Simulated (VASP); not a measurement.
FeI2:

```
I Fe
1.0
     4.04000    0.00000    0.00000
    -2.02000    3.49874    0.00000
     0.00000    0.00000    6.75000
I Fe
2 1
Direct
  0.66667 0.33333 0.75000
  0.33333 0.66667 0.25000
  0.00000 0.00000 0.00000
```

```yaml
Program: VASP 6.6.1
Task: relaxation of cell and atoms
Functional: AM05
Potentials_or_basis: VASP PAW PBE potentials, release 64 (I, Fe)
Cutoff: 600 eV
k_mesh: 8 × 8 × 4
Occupations: fermi-dirac, width 0.05 eV
Spin: collinear spin, ferromagnetic start
Starting_moments: "[0.0, 0.0, 3.0] μB"
```

At the start: pressure -3.2 GPa; volume 31.80 Å³/atom.

Problem. How do energy, volume and symmetry change on relaxing?

Solution. Over 42 steps the energy falls by 58.1 meV/atom and the volume is 38.12 Å³/atom (+19.9 %); space group P-3m1 (No. 164, to 0.05 Å); moment 4.00 μB per cell.

Step by step:
| step | energy change (eV) | largest force (eV/Å) | pressure (GPa) | volume (Å³) |
| --- | --- | --- | --- | --- |
| 1 | 0.0000 | 0.7880 | -3.18 | 95.41 |
| 3 | -0.1141 | 0.1798 | 0.28 | 87.53 |
| 5 | -0.1336 | 0.1087 | 0.29 | 89.22 |
| 7 | -0.1537 | 0.1635 | 1.22 | 96.59 |
| 9 | -0.1669 | 0.0503 | 0.11 | 101.38 |
| 11 | -0.1672 | 0.0846 | -0.05 | 102.21 |
| 13 | -0.1685 | 0.0574 | -0.06 | 102.99 |
| 15 | -0.1695 | 0.0094 | 0.04 | 104.07 |
| 17 | -0.1697 | 0.0173 | 0.09 | 104.17 |
| 19 | -0.1701 | 0.0314 | 0.15 | 105.42 |
| 21 | -0.1707 | 0.0454 | -0.03 | 105.76 |
| 23 | -0.1707 | 0.0504 | -0.07 | 105.89 |
| 25 | -0.1714 | 0.0201 | -0.11 | 107.51 |
| 27 | -0.1717 | 0.0164 | 0.06 | 107.38 |
| 29 | -0.1722 | 0.0206 | 0.06 | 108.17 |
| 31 | -0.1724 | 0.0377 | -0.04 | 108.80 |
| 33 | -0.1725 | 0.0455 | -0.09 | 109.27 |
| 35 | -0.1730 | 0.0297 | -0.11 | 110.79 |
| 37 | -0.1735 | 0.0192 | -0.02 | 113.07 |
| 39 | -0.1740 | 0.0242 | 0.07 | 113.73 |
| 41 | -0.1743 | 0.0061 | 0.03 | 114.68 |
| 42 | -0.1743 | 0.0041 | 0.04 | 114.37 |

Final structure:
```yaml
crystal:
  lattice:
    - [3.92179, 0.00000, 0.00000]
    - [-1.96090, 3.39637, 0.00000]
    - [0.00000, 0.00000, 8.58661]
  atoms:
    - { symbol: I, position: [0.66667, 0.33333, 0.81366] }
    - { symbol: I, position: [0.33333, 0.66667, 0.18634] }
    - { symbol: Fe, position: [0.00000, 0.00000, 0.00000] }
```

Caveat: the volume moved by over 15 % at a fixed basis, so the end points are rough; the PAW data sets were made with another functional, which shifts forces and pressure a little; this functional lacks dispersion, which binds the layers, so the pressure and a relaxed spacing across them are unreliable, and here the layers came unbound; the volume moved by +20 % from the deposited cell, more than functionals usually miss.

Run time: the AM05 cell relaxation behind this (3 atoms in its input) took 35 min of wall time on one MPI rank of Intel Xeon 6975P-C (Granite Rapids). The command was `mpirun -np 1 vasp_std > vasp.out`. The host was shared, so the time is rough.
